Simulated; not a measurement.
**Ta on a Sn site in SnO2**

Level of theory: PBE, collinear spin where a state has unpaired electrons to hold, scalar-relativistic; plane waves to 420 eV (PAW set soft_2), k-mesh 3×3×3.

The relaxed host crystal (Kohn–Sham gap 0.68 eV over the whole zone):

```
CELL_PARAMETERS angstrom
4.82719 0.00000 0.00000
0.00000 4.82719 0.00000
0.00000 0.00000 3.23815
ATOMIC_POSITIONS crystal
Sn 0.50000 0.50000 0.50000
Sn 0.00000 0.00000 0.00000
O 0.19342 0.80658 0.50000
O 0.80658 0.19342 0.50000
O 0.30658 0.30658 0.00000
O 0.69342 0.69342 0.00000
```

Supercell of 24 atoms, rows of the matrix [[-1,1,0],[-1,-1,0],[1,0,2]] times the cell vectors; Ta on a Sn site at (0.500, 0.500, 0.500) in fractions of the cell above. Atoms are relaxed at the host's cell; charged cells sit in a uniform background. The cell loses 1 of its 8 Sn, so this is a heavily doped crystal.

Task: How does the lattice relax around the defect, and where do the electrons go?

Result: Distances from the Ta atom (Å), by shell of the perfect crystal:

| shell | perfect crystal | charge +1 | charge 0 |
| --- | --- | --- | --- |
| 6 O | 2.09 | 2.02 (2.01 to 2.04) | 2.02 (2.00 to 2.04) |

| charge | moment of the cell (μB) | moment on Ta (μB) | gap of the cell on the mesh (eV) | carriers |
| --- | --- | --- | --- | --- |
| +1 | 0.00 | 0.00 | 1.11 | none in the bands |
| 0 | 0.02 | 0.01 | 0.00 | in a band of the host or near its edge |

On this mesh the host's own supercell has a gap of 0.68 eV.

At charge 0 a carrier lies in a band of the host or at its edge (levels aligned by the semicore states), so it isn't shown to be bound to the defect (semilocal functionals spread carriers too far and can miss a bound one), and no level is taken from that state.

Task: Where are the charge-transition levels, and which charge is stable?

Result: No transition between neighbouring charges can be given. At the conduction band bottom the charges +1 and 0 tie once band filling is counted. Lowest charge for a Fermi level at the valence band top: +1, at mid gap: +1 (among the charges +1, 0). With the Fermi level at the valence band top the state +1 costs -5.30 eV, and -4.96 eV with the Fermi level at mid gap, which lies 0.34 eV above the valence band top; atoms are taken from and to the elements' standard states, where compounds of them would form first, so a negative cost isn't reached.

No formation energy is given for the neutral state, since the neutral cell holds a carrier in a band.

Relaxed cell at charge +1:

```
SnO2 Ta_Sn charge 1
1.0
    -4.8272    4.8272    0.0000
    -4.8272   -4.8272    0.0000
     4.8272    0.0000    6.4763
Ta Sn O
1 7 16
Direct
  0.6250 0.1250 0.2500
  0.8764 0.3764 0.7528
  0.1250 0.6250 0.2500
  0.3736 0.8736 0.7472
  0.9996 0.9996 0.9992
  0.2504 0.2504 0.5008
  0.5008 0.5008 0.0016
  0.7492 0.7492 0.4984
  0.9244 0.1250 0.2500
  0.1815 0.3755 0.7511
  0.4313 0.6250 0.2500
  0.6804 0.8745 0.7489
  0.3256 0.1250 0.2500
  0.5696 0.3755 0.7511
  0.8187 0.6250 0.2500
  0.0685 0.8745 0.7489
  0.5059 0.1945 0.0118
  0.7441 0.4326 0.4882
  0.0002 0.6952 0.0004
  0.2498 0.9447 0.4996
  0.5059 0.8174 0.0118
  0.7441 0.0555 0.4882
  0.0002 0.3053 0.0004
  0.2498 0.5548 0.4996
```

Caveats: at charge 0: net starting moment lost, the odd electron ends without a moment, so a state with one unpaired electron may lie lower; semilocal functionals make gaps too small, which shifts levels too; small supercell, so energies and levels can be off by tenths of an eV; the atoms kept the symmetry of the start, so a distorted state could lie lower.

Time and hardware: 6 of the runs behind this took 2.3 to 88 s of wall time each (median 9.2 s), on 8 threads of Arm Neoverse V2. For example: PBE single point (24 atoms), 3.2 s; PBE cell relaxation (6 atoms), 8.3 s; PBE phonon run, 30 s; PBE relaxation (2 runs, 24 atoms), 10 to 88 s each. Launch command: `dft run input.yaml --threads 8 --pin off --max-ram 16384MiB --backend cpu --events-out ev --progress --plain --runs-dir out`. Each time covers all that its run computed. The machines were shared with other jobs. The program was a development build.
